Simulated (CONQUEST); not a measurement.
MgS under changes of volume

One of the cells (22.740 Å³/atom); the others are scaled copies at fixed shape and fractional positions:

```
CELL_PARAMETERS angstrom
4.00664 0.00000 0.00000
0.00000 4.00664 0.00000
0.00000 0.00000 5.66624
ATOMIC_POSITIONS crystal
S 0.00000 0.50000 0.75000
S 0.50000 0.00000 0.25000
Mg 0.00000 0.00000 0.00000
Mg 0.50000 0.50000 0.50000
```

The cell comes from a database or a generator and needn't be the stable form of this composition.

```yaml
Program: CONQUEST 1.3
Functional: PBE
Potentials_or_basis: PseudoDojo NC PBE, DZP, grid of 40 × 40 × 60 points
k_mesh: 7 × 7 × 5
Occupations: fermi-dirac, width 0.05 eV
Spin: no spin polarisation
```

```tsv
volume (Å³/atom)	energy over the lowest point (meV/atom)	pressure (GPa)	gap on the mesh (eV)
21.376	51.54	7.1	3.72
21.831	33.50	5.6	3.60
22.285	?	?	?
22.740	9.68	2.8	3.37
23.195	3.36	1.7	3.26
23.650	0.25	0.6	3.16
24.105	0.00	-0.4	3.06
```

**Question.** What does the run at 22.285 Å³/atom give?

**Answer.** Energy over the lowest point 19.62 meV/atom; pressure 4.2 GPa; gap on the mesh 3.48 eV.

Worked out: A Birch-Murnaghan fit of order 3 (a polynomial in V^(-2/3)) to the other rows has its minimum at 23.91 Å³/atom with B0 = V·E''(V) = 52 GPa and B' = 3.8. It gives 19.67 meV/atom at 22.285 Å³/atom, against the run's 19.62, and -dE/dV = 4.2 GPa, against 4.2. A straight line through the other rows of the gap, of slope -5.51 eV per unit of ln V, gives 3.49 eV, against the run's 3.48.

Energies are extrapolated to zero smearing.

Caveats: an odd mesh through Γ misses points on the zone boundary, where band edges often lie; the basis of atomic orbitals isn't converged, which shifts pressures, moduli and gaps; the run breaks the cell's symmetry a little.

Timing: 7 timed runs behind this (PBE equation of state) took 50 to 59 s of wall time each (median 53 s), on one thread of Intel Xeon Platinum 8259CL (Skylake/Cascade Lake). Launch command: `Conquest`. The hosts were shared, so the times are rough.
